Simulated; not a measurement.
## Al₅HO₈: Field gradients at the nuclei

The cell is a COD entry (perhaps calculated rather than measured) whose atoms were relaxed with PBE, the cell held.

```xyz
28
Lattice="5.6153 0.0000 0.0000 -2.8077 4.8630 0.0000 0.0000 0.0000 8.8241" Properties=species:S:1:pos:R:3 pbc="T T T"
Al    1.3961    0.8060    1.2535
Al    1.4116    4.0570    5.6655
Al    4.2192    0.8060    1.2535
Al   -1.4116    4.0570    5.6655
Al    0.0000    3.2420    3.0745
Al    2.8077    1.6210    7.4866
Al    2.8077    1.6210    4.0640
Al    0.0000    3.2420    8.4760
Al    2.8077    3.2509    1.2535
Al    0.0000    1.6121    5.6655
H     0.0000    0.0000    8.0352
H     0.0000    0.0000    3.6232
O    -1.4110    4.0567    2.1618
O     4.2187    0.8064    6.5739
O     1.4110    4.0567    2.1618
O     1.3966    0.8064    6.5739
O    -1.2814    2.5022    4.4690
O     4.0891    2.3608    0.0569
O     1.2814    2.5022    4.4690
O     1.5263    2.3608    0.0569
O     0.0000    0.0000    4.6114
O     0.0000    0.0000    0.1994
O     2.8077    1.6210    2.2363
O     0.0000    3.2420    6.6484
O     0.0000    1.6127    2.1618
O     2.8077    3.2503    6.5739
O     2.8077    0.1414    0.0569
O     0.0000    4.7216    4.4690
```

Sites (sets of like atoms) are named by element and the number of their first atom in this list.

Computed with an electronic-structure code: DFT, PBE, plane waves and PAW, scalar-relativistic, 420 eV cutoff, Γ-centred 4×4×3 k-points, Fermi–Dirac smearing 0.02 eV.

V_zz is the principal component of the electric field gradient with the largest magnitude, η = (V_xx − V_yy)/V_zz and C_Q = eQV_zz/h. Directions are in the Cartesian axes of the cell vectors above, for the atom listed; none is given where the gradient is under 0.02 or η is above 0.95.

Problem. Which values are expected at the nuclei?

Solution. 

| site | first atom | first shell | V_zz (10²¹ V/m²) | η | direction of V_zz (x, y, z) |
| --- | --- | --- | --- | --- | --- |
| Al1 | 1 | 6 O at 1.85–1.97 Å | 1.37 | 0.74 | 0.61 0.35 0.71 |
| Al5 | 5 | 6 O at 1.87–2.03 Å | 0.58 | 0.00 | 0.00 0.00 1.00 |
| Al7 | 7 | 4 O at 1.81–1.83 Å; also 3 O at 2.99 Å | 1.88 | 0.00 | 0.00 0.00 1.00 |
| H | 11 | 1 O at 0.99 Å; also 3 O at 2.18 Å | 3.41 | 0.00 | 0.00 0.00 1.00 |
| O13 | 13 | 3 Al at 1.85–1.87 Å; also 1 H at 2.18 Å, 1 Al at 2.99 Å | -4.80 | 0.53 | -0.49 0.28 0.83 |
| O17 | 17 | 4 Al at 1.81–2.03 Å; also 1 Al at 3.33 Å | 3.09 | 0.03 | 0.82 0.47 0.32 |
| O21 | 21 | 1 H at 0.99 Å, 3 Al at 1.93 Å | 10.26 | 0.00 | 0.00 0.00 1.00 |
| O23 | 23 | 4 Al at 1.83–1.90 Å | 2.59 | 0.00 | 0.00 0.00 1.00 |

An axis of threefold or higher order runs through Al5, Al7, H, O21 and O23, so V_zz lies along it and η is zero. At O13 V_zz stands upright on the plane through its three neighbours (within 3°). At O17 V_zz points along its shortest bond, to Al (within 6°).

The relaxation (4 steps) took 69 s of wall time (69 s of CPU time) and 0.55 GiB at its peak, on 1 thread of Arm Neoverse V1 (aarch64; 8 cores open to the job, memory cap 2.5 GiB, no GPU), a shared host with a load of 0.8 a core.
